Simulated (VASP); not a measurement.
Input of a VASP 6.6.1 run:

The input INCAR:

```
SYSTEM = LuSe
ALGO = Normal ; EDIFF = 1E-7
ENCUT = 520 ; GGA = PE
ISIF = 2 ; ISMEAR = -1
LASPH = .TRUE. ; LCHARG = .FALSE.
LREAL = .FALSE. ; LWAVE = .FALSE.
NBANDS = 22 ; NELM = 60
PREC = Accurate ; SIGMA = 0.05
```

KPOINTS

```
k-points
0
G
  10 10 10
  0 0 0
```

The input POSCAR:

```
LuSe
1.0
    0.0000000000      2.8157950026      2.8157950026
    2.8157950026      0.0000000000      2.8157950026
    2.8157950026      2.8157950026      0.0000000000
Lu Se
1 1
Direct
    0.0000000000      0.0000000000      0.0000000000
    0.5000000000      0.5000000000      0.5000000000
```

Potentials or basis: VASP PAW PBE potentials, release 64 (Lu, Se).

The run is started by

```sh
$ cat potpaw_PBE.64/Lu/POTCAR potpaw_PBE.64/Se/POTCAR > POTCAR
$ mpirun -np 1 vasp_std > vasp.out
```

(1) What does it give for the pressure?

(2) Estimate the band gap on the k mesh.

Answers

(1) 0.7 GPa.

(2) none (metal or under the smearing width).

Cost: the PBE single point behind this (2 atoms in its input) needed 31 s on one MPI rank of Intel Xeon Platinum 8488C (Sapphire Rapids). The host was shared with other jobs.
